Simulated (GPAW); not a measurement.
A run of GPAW 26.7.0 is set up as follows.

The input run.py:

```python
from ase.dft.bandgap import bandgap
from ase.io import read, write
from gpaw import GPAW, PW

atoms = read('In2Pt.xyz')

calc = GPAW(mode=PW(450),
            xc='GLLBSC',
            kpts={'size': (6, 6, 6), 'gamma': True},
            occupations={'name': 'fermi-dirac', 'width': 0.05},
            nbands=35,
            maxiter=120,
            txt='gpaw.txt')
atoms.calc = calc
energy = atoms.get_potential_energy()
calc.write('gs.gpw')
write('result.traj', atoms)
print('Fermi level:', round(calc.get_fermi_level(), 4), 'eV')
print(f'Gap: {bandgap(calc)[0]:.4f} eV, direct: {bandgap(calc, direct=True)[0]:.4f} eV')
```

The input In2Pt.xyz:

```xyz
3
Lattice="0.0000000000 3.1820000000 3.1820000000 3.1820000000 0.0000000000 3.1820000000 3.1820000000 3.1820000000 0.0000000000" Properties=species:S:1:pos:R:3 pbc="T T T"
Pt     0.0000000000      0.0000000000      0.0000000000
In     4.7730000000      4.7730000000      4.7730000000
In     1.5910000000      1.5910000000      1.5910000000
```

Potentials or basis: the program's PAW data sets (release 1.2.1) made for this functional, pw.

The run is started by

```sh
$ OMP_NUM_THREADS=1 python run.py
```

(1) What does it give for the band gap on the k mesh, Kohn-Sham part alone?

Answers

(1) none (metal or under the smearing width).

Caveat: a model potential gives levels but no total energy.

Cost: a run of the GLLB-SC single point behind this (3 atoms in its input) took 29 s of wall time on one thread of Arm Neoverse V1. The host was shared with other jobs, which can slow a run.
